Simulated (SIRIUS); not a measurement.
# AlGaP2 (P-4m2) in SIRIUS: a series of runs, part 4 of 4

SIRIUS 7.12.0.

### 9 Equation of state, LDA

Potentials or basis: all-electron FP-LAPW, apw+lo standard.

No new run: the results of the series are fitted here.

Results:

| Quantity | Value |
| --- | --- |
| Equilibrium volume | 19.83 Å³/atom |
| Bulk modulus at fixed shape and positions | 90 GPa |
| Pressure derivative of the bulk modulus | 4.2 (rough: it moves with the points fitted) |

Energy against volume, from the lowest point:
| volume (Å³/atom) | energy (meV/atom) |
| --- | --- |
| 19.157 | 6.58 |
| 19.564 | 0.75 |
| 19.972 | 0.00 |
| 20.379 | 3.82 |
| 20.787 | 11.65 |
| 21.195 | 23.06 |
| 21.602 | 37.91 |

Caveat: the cell was scaled at fixed shape and fractional positions, which overstates the stiffness of a crystal with free parameters, most of all of layers and chains.

Run time: the LDA equation of state behind this (4 atoms in its input) took 23 min of wall time on one thread of Arm Neoverse V1. The host was shared with other jobs.
